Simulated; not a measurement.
**Li3Sb (database structure): how the settings move a single-point run**

Aim: see which settings change the result for Li3Sb (database structure), by how much, and at what cost.

Program: an electronic-structure code. Level of theory: reference: DFT PBE, plane waves, PAW, scalar-relativistic, no spin polarisation. These are calculated values, not measurements.

## (1) The system as given

The structure is hexagonal, space group P6_3/mmc (No. 194). Conventional cell: a = 4.758 Å, b = 4.758 Å, c = 8.410 Å, α = 90.00°, β = 90.00°, γ = 120.00°. Around Sb (site symmetry -6m2) lie 11 Li at 2.75 to 3.09 Å. Li (site symmetry -6m2) is surrounded by 3 Sb at 2.75 Å and 6 Li at 3.09 Å. Around Li (site symmetry 3m) lie 4 Sb at 2.80 to 3.09 Å and 7 Li at 2.81 to 3.09 Å.

Structure file:

```
CELL_PARAMETERS angstrom
4.75826 0.00000 0.00000
-2.37913 4.12078 0.00000
0.00000 0.00000 8.41021
ATOMIC_POSITIONS crystal
Sb 0.33330 0.66670 0.25000
Sb 0.66660 0.33330 0.75000
Li 0.00000 0.00000 0.25000
Li 0.00000 0.00000 0.75000
Li 0.33330 0.66670 0.58300
Li 0.66660 0.33330 0.08300
Li 0.33330 0.66670 0.91700
Li 0.66670 0.33340 0.41700
```

## (2) The reference run

Input file input.yaml:

```yaml
crystal:
  lattice:
    - [4.75826, 0.0, 0.0]
    - [-2.37913, 4.120779, 0.0]
    - [0.0, 0.0, 8.410208]
  atoms:
    - { symbol: Sb, position: [0.3333, 0.6667, 0.25] }
    - { symbol: Sb, position: [0.6666, 0.3333, 0.75] }
    - { symbol: Li, position: [0.0, 0.0, 0.25] }
    - { symbol: Li, position: [0.0, 0.0, 0.75] }
    - { symbol: Li, position: [0.3333, 0.6667, 0.583] }
    - { symbol: Li, position: [0.6666, 0.3333, 0.083] }
    - { symbol: Li, position: [0.3333, 0.6667, 0.917] }
    - { symbol: Li, position: [0.6667, 0.3334, 0.417] }
  symmetry: { tolerance: 0.0003 }
kpoints:
  mp_grid: { grid: [5, 5, 2], shift: [0, 0, 0] }
magnetization:
  spin_polarized: false
scf:
  occupations: { method: gaussian, width: 0.0146 }
hamiltonian:
  pseudopotentials: { kind: paw }
  xc: pbe
basis:
  ecutwfc: 420
output:
  forces: true
  stress: true
  eigenvalues: true
```

Launch:

```bash
$ dft run input.yaml --threads 1 --pin off --max-ram 2560MiB --backend cpu --events-out ev --progress --plain --runs-dir out
```

What it wrote, cut to the lines that bear on the results:

```text
Warning: the atoms were moved onto the symmetric positions of the space group found under crystal.symmetry.tolerance 3.0e-4 (fractional; no operation is sought that the atoms, as they stand in a round, miss by more than twice it, and no atom is moved by as much as it), and the run uses [...]
Warning: RAYON_NUM_THREADS=1 ignored (pool sized by the plan → 1); use --threads N
[...]
Pseudopotentials: kind: paw
Pseudopotential: Sb, paw, valence charge 15, recommended cutoff 420 eV (normal), Sb.paw
Pseudopotential: Li, paw, valence charge 3, recommended cutoff 420 eV (normal), Li.paw
Functional definition: PBE
[...]
Crystal: 8 atoms, lattice volume = 164.905 Å³
Basis set: ecut = 420 eV, 3143 PW (Γ), exchange–correlation on 64×64×120 points (8 copies of the dense FFT grid, shifted against one another)
Bands: 32, of which v1, the nominal top of the filled ones, is band 24 counted from 1 (23 counted from 0)
Symmetry: 24 space group operations
Space group: P63/mmc (ITA 194), of the structure as read, at distance tolerance 1.6e-3 Å
k-points: 10 of 50
[...]
SCF iter   1: F=—  HF=-14202.185356 eV  |F-HF|=—  |Δ(HF+E_count)|=         —  Δρ=9.72e-4  dr2=2.65e-3  ethr=1.77e-3  ⟨swp⟩=7.8  Hψ=1585  notcnv=0
[...]
SCF iter   6: F=-14202.183089 eV  HF=-14202.183089 eV  |F-HF|=2.77e-8  |Δ(HF+E_count)|=   5.15e-7  Δρ=4.65e-6  dr2=2.68e-8  ethr=2.08e-10  ⟨swp⟩=6.6  Hψ=1486  notcnv=0
[...]
SCF converged after 6 iterations
Free energy (F): -14202.183089 eV
[...]
E sigma→0 (E₀):  -14202.183089 eV
Fermi energy:    4.486769 eV
[...]
--- Forces (eV/Å), atoms counted from 1 ---
  atom   1  Sb     0.00000000    -0.00000000     0.00000000
  atom   2  Sb     0.00000000     0.00000000     0.00000000
  atom   3  Li    -0.00000000    -0.00000000     0.00000000
  atom   4  Li    -0.00000000     0.00000000     0.00000000
  atom   5  Li    -0.00000000    -0.00000000     0.12038828
  atom   6  Li     0.00000000     0.00000000     0.12038828
  atom   7  Li     0.00000000    -0.00000000    -0.12038828
  atom   8  Li    -0.00000000     0.00000000    -0.12038828
[...]
--- Stress (GPa, compression-positive) ---
       -1.250715       0.000000       0.000000
        0.000000      -1.250715       0.000000
        0.000000       0.000000      -0.764017
  P = ⅓ Tr σ = -1.0885 GPa (-10.885 kbar)
--- Band table (eV; the first three rows and the last of 10) ---
[...]
```

It took 3.2 s on 1 thread, shared host; peak memory 0.37 GiB.

## (3) Variant: dr2_threshold 1.0e-08, xc revpbe

input.yaml: that of step 2 with these lines changed.

```diff
@@ -21,5 +21,6 @@
   occupations: { method: gaussian, width: 0.0146 }
+  convergence: { dr2_threshold: 1.0e-08 }
 hamiltonian:
   pseudopotentials: { kind: paw }
-  xc: pbe
+  xc: revpbe
 basis:
@@ -30 +31,5 @@
   eigenvalues: true
+  write_density: true
+  write_potential: true
+  elf: true
+  volumetric_format: npy
```

Launch:

```bash
$ dft run input.yaml --threads 1 --pin off --max-ram 2560MiB --backend cpu --events-out ev --progress --plain --runs-dir out
```

What it wrote, cut to the lines that bear on the results:

```text
Warning: the atoms were moved onto the symmetric positions of the space group found under crystal.symmetry.tolerance 3.0e-4 (fractional; no operation is sought that the atoms, as they stand in a round, miss by more than twice it, and no atom is moved by as much as it), and the run uses [...]
Warning: output.stress: scf.convergence.dr2_threshold = 1e-8 eV is looser than the 8e-10 eV advised for a printed stress (1e-10 eV for each atom of the cell: 8). What an SCF threshold leaves in a stress goes as its square root, and in the free energy as the threshold itself, and one [...]
Warning: RAYON_NUM_THREADS=1 ignored (pool sized by the plan → 1); use --threads N
[...]
[... 3 set-up lines as earlier in the session ...]
Functional definition: revPBE
[...]
Crystal: 8 atoms, lattice volume = 164.905 Å³
Basis set: ecut = 420 eV, 3143 PW (Γ), exchange–correlation on 64×64×120 points (8 copies of the dense FFT grid, shifted against one another)
Bands: 32, of which v1, the nominal top of the filled ones, is band 24 counted from 1 (23 counted from 0)
[... 2 set-up lines as earlier in the session ...]
k-points: 10 of 50
[...]
SCF iter   1: F=—  HF=-14217.912838 eV  |F-HF|=—  |Δ(HF+E_count)|=         —  Δρ=1.77e-3  dr2=2.87e-3  ethr=1.77e-3  ⟨swp⟩=7.9  Hψ=1594  notcnv=0
[...]
SCF iter   7: F=-14217.908988 eV  HF=-14217.908988 eV  |F-HF|=4.20e-10  |Δ(HF+E_count)|=   5.96e-9  Δρ=4.58e-7  dr2=6.31e-10  ethr=2.08e-11  ⟨swp⟩=11.9  Hψ=1910  notcnv=0
[...]
SCF converged after 7 iterations
Free energy (F): -14217.908988 eV
[...]
E sigma→0 (E₀):  -14217.908988 eV
Fermi energy:    4.579590 eV
[...]
--- Forces (eV/Å), atoms counted from 1 ---
  atom   1  Sb    -0.00000000    -0.00000000     0.00000000
  atom   2  Sb    -0.00000000     0.00000000     0.00000000
  atom   3  Li     0.00000000    -0.00000000     0.00000000
  atom   4  Li     0.00000000     0.00000000     0.00000000
  atom   5  Li    -0.00000000    -0.00000000     0.12191523
  atom   6  Li     0.00000000     0.00000000     0.12191523
  atom   7  Li     0.00000000    -0.00000000    -0.12191523
  atom   8  Li    -0.00000000     0.00000000    -0.12191523
[...]
--- Stress (GPa, compression-positive) ---
       -0.335000       0.000000       0.000000
        0.000000      -0.335000       0.000000
        0.000000       0.000000       0.091967
  P = ⅓ Tr σ = -0.1927 GPa (-1.927 kbar)
--- Band table (eV; the first three rows and the last of 10) ---
[...]
```

It took 4.2 s on 1 thread, shared host; peak memory 0.38 GiB.

A change of functional puts the total energy on another scale; the pressure goes from -1.1 to -0.2 GPa and the gap on the mesh goes from 0.86 to 0.90 eV. At this fixed cell a higher pressure means that this functional prefers a larger volume than the reference.

## (4) Variant: occupations.width 0.001

input.yaml: that of step 2 with these lines changed.

```diff
@@ -20,3 +20,3 @@
 scf:
-  occupations: { method: gaussian, width: 0.0146 }
+  occupations: { method: gaussian, width: 0.001 }
 hamiltonian:
```

Launch:

```bash
$ dft run input.yaml --threads 1 --pin off --max-ram 2560MiB --backend cpu --events-out ev --progress --plain --runs-dir out
```

What it wrote, cut to the lines that bear on the results:

```text
Warning: the atoms were moved onto the symmetric positions of the space group found under crystal.symmetry.tolerance 3.0e-4 (fractional; no operation is sought that the atoms, as they stand in a round, miss by more than twice it, and no atom is moved by as much as it), and the run uses [...]
Warning: RAYON_NUM_THREADS=1 ignored (pool sized by the plan → 1); use --threads N
[...]
[... 4 set-up lines as earlier in the session ...]
[...]
Crystal: 8 atoms, lattice volume = 164.905 Å³
Basis set: ecut = 420 eV, 3143 PW (Γ), exchange–correlation on 64×64×120 points (8 copies of the dense FFT grid, shifted against one another)
Bands: 32, of which v1, the nominal top of the filled ones, is band 24 counted from 1 (23 counted from 0)
[... 2 set-up lines as earlier in the session ...]
k-points: 10 of 50
[...]
SCF iter   1: F=—  HF=-14202.185360 eV  |F-HF|=—  |Δ(HF+E_count)|=         —  Δρ=9.72e-4  dr2=2.65e-3  ethr=1.77e-3  ⟨swp⟩=7.8  Hψ=1585  notcnv=0
[...]
SCF iter   6: F=-14202.183089 eV  HF=-14202.183089 eV  |F-HF|=2.46e-8  |Δ(HF+E_count)|=   4.96e-7  Δρ=4.46e-6  dr2=2.45e-8  ethr=2.08e-10  ⟨swp⟩=6.7  Hψ=1465  notcnv=0
[...]
SCF converged after 6 iterations
Free energy (F): -14202.183089 eV
[...]
E sigma→0 (E₀):  -14202.183089 eV
Fermi energy:    4.486906 eV
[...]
--- Forces (eV/Å), atoms counted from 1 ---
  atom   1  Sb    -0.00000000    -0.00000000     0.00000000
  atom   2  Sb     0.00000000     0.00000000     0.00000000
  atom   3  Li     0.00000000    -0.00000000     0.00000000
  atom   4  Li     0.00000000     0.00000000     0.00000000
  atom   5  Li    -0.00000000    -0.00000000     0.12038805
  atom   6  Li    -0.00000000     0.00000000     0.12038805
  atom   7  Li    -0.00000000    -0.00000000    -0.12038805
  atom   8  Li    -0.00000000     0.00000000    -0.12038805
[...]
--- Stress (GPa, compression-positive) ---
       -1.250710      -0.000000       0.000000
        0.000000      -1.250710       0.000000
        0.000000       0.000000      -0.764014
  P = ⅓ Tr σ = -1.0885 GPa (-10.885 kbar)
--- Band table (eV; the first three rows and the last of 10) ---
[...]
```

Wall time 3.4 s (1 thread, shared host); peak memory 0.37 GiB.

The changed input (smearing) leaves the energy the same to the digits printed.

## (5) Changed: ecutwfc 350 eV, ecutrho_ratio 6

input.yaml: that of step 2 with these lines changed.

```diff
@@ -25,3 +25,4 @@
 basis:
-  ecutwfc: 420
+  ecutwfc: "350 eV"
+  ecutrho_ratio: 6
 output:
@@ -30 +31,5 @@
   eigenvalues: true
+  write_density: true
+  write_potential: true
+  elf: true
+  volumetric_format: npy
```

Launch:

```bash
$ dft run input.yaml --threads 1 --pin off --max-ram 2560MiB --backend cpu --events-out ev --progress --plain --runs-dir out
```

What it wrote, cut to the lines that bear on the results:

```text
Warning: the atoms were moved onto the symmetric positions of the space group found under crystal.symmetry.tolerance 3.0e-4 (fractional; no operation is sought that the atoms, as they stand in a round, miss by more than twice it, and no atom is moved by as much as it), and the run uses [...]
Warning: basis.ecutwfc = 350 eV is below the records' recommended 420 eV, and the density's cutoff is lower with it unless basis.ecutrho_ratio is high enough to keep the records' density cutoff: compare with a run at a higher cutoff
Warning: RAYON_NUM_THREADS=1 ignored (pool sized by the plan → 1); use --threads N
[...]
[... 4 set-up lines as earlier in the session ...]
[...]
Crystal: 8 atoms, lattice volume = 164.905 Å³
Basis set: ecut = 350 eV, 2443 PW (Γ), exchange–correlation on 72×72×128 points (8 copies of the dense FFT grid, shifted against one another)
Bands: 32, of which v1, the nominal top of the filled ones, is band 24 counted from 1 (23 counted from 0)
[... 2 set-up lines as earlier in the session ...]
k-points: 10 of 50
[...]
SCF iter   1: F=—  HF=-14202.175197 eV  |F-HF|=—  |Δ(HF+E_count)|=         —  Δρ=9.66e-4  dr2=2.59e-3  ethr=1.77e-3  ⟨swp⟩=8.0  Hψ=1599  notcnv=0
[...]
SCF iter   6: F=-14202.173139 eV  HF=-14202.173139 eV  |F-HF|=4.73e-8  |Δ(HF+E_count)|=   5.97e-7  Δρ=5.39e-6  dr2=4.22e-8  ethr=2.08e-10  ⟨swp⟩=11.1  Hψ=2234  notcnv=0
[...]
SCF converged after 6 iterations
Free energy (F): -14202.173139 eV
[...]
E sigma→0 (E₀):  -14202.173139 eV
Fermi energy:    4.487002 eV
[...]
--- Forces (eV/Å), atoms counted from 1 ---
  atom   1  Sb     0.00000000    -0.00000000     0.00000000
  atom   2  Sb     0.00000000     0.00000000     0.00000000
  atom   3  Li     0.00000000    -0.00000000     0.00000000
  atom   4  Li     0.00000000     0.00000000     0.00000000
  atom   5  Li    -0.00000000    -0.00000000     0.12022941
  atom   6  Li     0.00000000     0.00000000     0.12022941
  atom   7  Li    -0.00000000    -0.00000000    -0.12022941
  atom   8  Li     0.00000000     0.00000000    -0.12022941
[...]
--- Stress (GPa, compression-positive) ---
       -1.249282      -0.000000       0.000000
        0.000000      -1.249282       0.000000
        0.000000       0.000000      -0.764986
  P = ⅓ Tr σ = -1.0879 GPa (-10.879 kbar)
--- Band table (eV; the first three rows and the last of 10) ---
[...]
```

It took 3.5 s on 1 thread, shared host; peak memory 0.38 GiB.

Changing the cutoff and numerical grids moves the energy by +1.2 meV/atom. The log warns that the cutoff is under what these potentials recommend, so the shift holds truncation error.

## (6) The same system, input altered

input.yaml: that of step 2 with these lines changed.

```diff
@@ -20,3 +20,4 @@
 scf:
-  occupations: { method: gaussian, width: 0.0146 }
+  occupations: { method: methfessel_paxton, width: 2.0 }
+  max_iter: 75
 hamiltonian:
```

Launch:

```bash
$ dft run input.yaml --threads 1 --pin off --max-ram 2560MiB --backend cpu --events-out ev --progress --plain --runs-dir out
```

What it wrote, cut to the lines that bear on the results:

```text
Warning: the atoms were moved onto the symmetric positions of the space group found under crystal.symmetry.tolerance 3.0e-4 (fractional; no operation is sought that the atoms, as they stand in a round, miss by more than twice it, and no atom is moved by as much as it), and the run uses [...]
Warning: RAYON_NUM_THREADS=1 ignored (pool sized by the plan → 1); use --threads N
band count auto-derived: 45 (N_el = 48.0; filled up to band 24; 32 by the electrons, moments and atoms)
[...]
[... 4 set-up lines as earlier in the session ...]
[...]
Crystal: 8 atoms, lattice volume = 164.905 Å³
Basis set: ecut = 420 eV, 3143 PW (Γ), exchange–correlation on 64×64×120 points (8 copies of the dense FFT grid, shifted against one another)
Bands: 45, of which v1, the nominal top of the filled ones, is band 24 counted from 1 (23 counted from 0)
[... 1 set-up line as earlier in the session ...]
[...]
Free energy (F): -14201.447501 eV
[...]
E sigma→0 (E₀):  -14201.856451 eV
Entropy (-TS):   1.635800 eV (204.475 meV/atom)
Fermi energy:    4.578322 eV
Step filling:    the computed levels leave a gap of 0.8891 eV = 0.4 smearing widths at the electron count; against every level under it full and every level over it empty, smearing changes F+E_penalty+E_count by +736.754 meV and its σ→0 estimate by +327.804 meV
[...]
--- Forces (eV/Å), atoms counted from 1 ---
  atom   1  Sb     0.00000000    -0.00000000     0.00000000
  atom   2  Sb     0.00000000     0.00000000     0.00000000
  atom   3  Li    -0.00000000    -0.00000000     0.00000000
  atom   4  Li     0.00000000     0.00000000     0.00000000
  atom   5  Li     0.00000000    -0.00000000     0.06360261
  atom   6  Li     0.00000000     0.00000000     0.06360261
  atom   7  Li     0.00000000    -0.00000000    -0.06360261
  atom   8  Li    -0.00000000     0.00000000    -0.06360261
[...]
--- Stress (GPa, compression-positive) ---
       -2.220135       0.000000       0.000000
       -0.000000      -2.220135       0.000000
        0.000000       0.000000      -1.217439
  P = ⅓ Tr σ = -1.8859 GPa (-18.859 kbar)
--- Band table (eV; the first three rows and the last of 10) ---
[...]
```

Wall time 4.4 s (1 thread, shared host); peak memory 0.39 GiB.

## (7) Can this result be trusted?

The run converged and reported no error, with warnings (structure snapped to symmetry). Its log warns: «the atoms were moved onto the symmetric positions of the space group found under crystal.symmetry.tolerance 3.0e-4 (fractional; no operation is sought that the atoms ...»

In the input, scf.occupations.method is methfessel_paxton; scf.occupations.width is 2.0. A smearing of this width stands for electrons at many thousands of kelvin; it empties bonding states and fills antibonding ones.

To undo it: set scf.occupations.method to gaussian and scf.occupations.width to 0.0146.

Changing the smearing moves the energy by +40.8 meV/atom (σ→0 values), and the pressure goes from -1.1 to -1.9 GPa, the gap on the mesh goes from 0.86 to 0.89 eV and the largest force goes from 0.12 to 0.06 eV/Å. Cost: 7 SCF cycles against 6.

## (8) Comparison

```
                                                           run     ending         energy change  pressure (GPa)  gap (eV)  force (eV/Å)  cycles   time
                                                     reference  converged                     0            -1.1      0.86          0.12       6  3.2 s
                           1: dr2_threshold 1.0e-08, xc revpbe  converged        not comparable            -0.2      0.90          0.12       7  4.2 s
                                    2: occupations.width 0.001  converged    0.0 meV/atom (σ→0)            -1.1      0.86          0.12       6  3.4 s
                            3: ecutwfc 350 eV, ecutrho_ratio 6  converged         +1.2 meV/atom            -1.1      0.86          0.12       6  3.5 s
4: occupations.method methfessel_paxton, occupations.width 2.0  converged  +40.8 meV/atom (σ→0)            -1.9      0.89          0.06       7  4.4 s
```

Times don't compare one to one where runs were asked for different outputs or read a saved state (see the inputs); cycles may leave out searches for a lower state.

Residual by cycle in the longest SCF loop of each run; runs are numbered as in the table. The quantity is the density residual dr2, in eV.

```
cycle  reference    run 1    run 2    run 3    run 4
    1    0.00265  0.00287  0.00265  0.00259   0.0129
    2    0.00166  0.00108  0.00165  0.00172  0.00751
    3     1.9e-4   1.6e-4   1.9e-4   1.6e-4   6.0e-4
    4     2.4e-5   2.0e-5   2.4e-5   3.1e-5   2.2e-4
    5     1.2e-6   5.0e-7   1.2e-6   1.3e-6   2.1e-5
    6     2.7e-8   1.1e-8   2.5e-8   4.2e-8   1.0e-6
    7          -  6.3e-10        -        -   4.2e-8
```

Run 3 ran under the cutoff that the potentials recommend, as the log warns, so basis error is mixed into its values.

The gaps are Kohn-Sham values of a semilocal functional, not quasiparticle or optical gaps. Such gaps usually fall short of the measured ones; spin-orbit coupling, left out here, narrows gaps with Sb, so the two errors partly cancel.
